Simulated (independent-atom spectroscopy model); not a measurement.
**Neutron scattering length density of ScRh₃C**

Material: ScRh₃C, density 8.976 g/cm³ (from a DFT-relaxed cell). Calculated from tabulated bound coherent scattering lengths (real part) and cross sections, with absorption scaled as 1/v; nuclear scattering only. The compound holds a resonant absorber, so the scattering length and the 1/v rule are uncertain.

Input settings:

```yaml
task: "neutron"
elements: ["Sc", "Rh", "C"]
counts: [1, 3, 1]
density: 8.976   # g/cm^3
wavelength: 10.0   # A
hydrogen: "none present"
```

Wavelength 10 Å.

| Quantity | Value |
| --- | --- |
| Scattering length density | 5.39 × 10⁻⁶ Å⁻² |
| Absorption coefficient | 38.0 cm⁻¹ |
| Incoherent coefficient | 0.0798 cm⁻¹ |
| N × coherent cross section (no crystal structure) | 0.555 cm⁻¹ |
| 1/e length, absorption and incoherent | 0.263 mm |
| X-ray scattering length density at Cu Kα (rₑNΣf₁, Henke) | 67.8 × 10⁻⁶ Å⁻² |
